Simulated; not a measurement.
NaTaWO6: a run for the field gradients

```yaml
crystal:
  lattice:
    - [-3.69018, 3.713657, 5.239108]
    - [3.69018, -3.713657, 5.239108]
    - [3.69018, 3.713657, -5.239108]
  atoms:
    - { symbol: Na, position: [0.0, 0.5, 0.5] }
    - { symbol: Na, position: [0.5, 0.5, 0.0] }
    - { symbol: Ta, position: [0.0, 0.5, 0.0] }
    - { symbol: Ta, position: [0.0, 0.0, 0.5] }
    - { symbol: W, position: [0.5, 0.0, 0.5] }
    - { symbol: W, position: [0.0, 0.0, 0.0] }
    - { symbol: O, position: [0.315502, 0.066331, 0.623839] }
    - { symbol: O, position: [0.315502, 0.691663, 0.249171] }
    - { symbol: O, position: [0.307723, 0.057723, 0.25] }
    - { symbol: O, position: [0.942492, 0.691663, 0.876161] }
    - { symbol: O, position: [0.942492, 0.066331, 0.250829] }
    - { symbol: O, position: [0.93038, 0.68038, 0.25] }
    - { symbol: O, position: [0.684498, 0.933669, 0.376161] }
    - { symbol: O, position: [0.684498, 0.308337, 0.750829] }
    - { symbol: O, position: [0.692277, 0.942277, 0.75] }
    - { symbol: O, position: [0.057508, 0.308337, 0.123839] }
    - { symbol: O, position: [0.057508, 0.933669, 0.749171] }
    - { symbol: O, position: [0.06962, 0.31962, 0.75] }
kpoints:
  mp_grid: { grid: [5, 5, 5] }
scf:
  occupations: { method: fermi_dirac, width: 0.02 }
  max_iter: 80
hamiltonian:
  xc: pbe
  pseudopotentials: { kind: paw }
  hubbard: { sites: [{ species: W, l: f, u_eff: 30.0 }] }
output:
  forces: true
  stress: true
  populations: true
  efg:
    quadrupole_moments_barn: { Na: 0.104, Ta: 3.17, O: -0.02558 }
    contact_densities: true
```

```sh
dft run input.yaml --threads 1 --pin off --max-ram 2560MiB --backend cpu --events-out ev --progress --plain --runs-dir out
```

Q: Does this calculation finish, and if not, why?

A: The program refused the input. The input holds a U on a shell that isn't there. The program says:

```
Error: inconsistent input (hamiltonian.hubbard.sites[].l, hamiltonian.hubbard.sites[].shell): hamiltonian.hubbard: the W pseudopotential carries no l=3 pseudo-atomic shell — pick an l its table provides
```

Against a sound input the change was `hamiltonian.hubbard`: not typed → {sites: [{species: W, l: f, u_eff: 30.0}]}; `scf.max_iter`: not typed → 80.

With the sound settings the run converges and gives V_zz (10²¹ V/m²) Na 1.59 (η 0.09), Ta 7.57 (η 0.89), W 11.47 (η 0.31), O7 1.89 (η 0.09), O9 3.59 (η 0.02), O12 -0.54 (η 0.97); a site carries the number of its first atom in the input. The largest force is 0.5 eV/Å, so the atoms aren't at the calculated equilibrium and relaxing them would move these values. Without spin–orbit coupling the gradients at and beside Ta and W can be off by some per cent, at some sites by more. With these PAW files V_zz is typically within 2 to 3 % of all-electron values, but misses above 10 % occur on Ta.
